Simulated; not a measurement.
# HfSeS: the cost of one run

Computed with an electronic-structure code (DFT PBE with spin–orbit coupling, plane waves, PAW, unless a step's input says otherwise).

2 further runs of the same task are left out: 2 that didn't finish. Runs told in other sessions of the task aren't counted.

### Step 1. Starting point

The structure is trigonal, space group P3m1 (No. 156). The conventional cell has a = 3.695 Å, b = 3.695 Å, c = 6.306 Å, α = 90.00°, β = 90.00°, γ = 120.00°. Hf (site symmetry 3m) has 3 S at 2.55 Å and 3 Se at 2.69 Å in its first shell of neighbours. S (site symmetry 3m) is surrounded by 3 Hf at 2.55 Å. Around Se (site symmetry 3m) lie 3 Hf at 2.69 Å.

As a file:

```cif
data_structure
_symmetry_space_group_name_H-M 'P3m1'
_symmetry_Int_Tables_number 156
_cell_length_a 3.6954
_cell_length_b 3.6954
_cell_length_c 6.3058
_cell_angle_alpha 90.000
_cell_angle_beta 90.000
_cell_angle_gamma 120.000
_cell_volume 74.57
loop_
_atom_site_label
_atom_site_type_symbol
_atom_site_symmetry_multiplicity
_atom_site_Wyckoff_symbol
_atom_site_fract_x
_atom_site_fract_y
_atom_site_fract_z
_atom_site_occupancy
Hf1 Hf 1 a 0.00000 0.00000 0.98757 1
S1 S 1 c 0.66667 0.33333 0.76633 1
Se1 Se 1 b 0.33333 0.66667 0.24611 1
```

Origin of the cell: volume kept, shape and atoms relaxed. At PBE, without spin–orbit coupling, an earlier run found 0.77 GPa for this cell of 24.858 Å³/atom (10×10×6 mesh), gap on the mesh 0.68 eV.

### Step 2. Spin-orbit coupling: topological invariants

File input.yaml:

```yaml
crystal:
  lattice:
    - [3.6953906765, 1.0e-10, 0.0]
    - [-1.8476953383, 3.2003022027, 0.0]
    - [0.0, 0.0, 6.3057996164]
  atoms:
    - { symbol: Hf, position: [0.0, 0.0, 0.9875676232] }
    - { symbol: S, position: [0.6666666667, 0.3333333333, 0.76632544] }
    - { symbol: Se, position: [0.3333333333, 0.6666666667, 0.2461069368] }
basis:
  ecutwfc: 420
  ecutrho_ratio: 4
kpoints:
  mp_grid: { grid: [6, 6, 4] }
hamiltonian:
  xc: pbe
scf:
  occupations: { method: gaussian, width: 0.05 }
output:
  forces: true
  stress: true
  eigenvalues: true
  populations: true
  topological_invariants: true
magnetization:
  noncollinear: true
  spin_orbit: true
```

Command:

```console
$ dft run input.yaml --threads 4 --pin off --max-ram 9216MiB --backend cpu --events-out ev --progress --plain --runs-dir out
```

Q: Estimate wall time and peak memory on 4 threads of Arm Neoverse V2, shared host.

About 89 s, with a peak of 0.95 GiB.
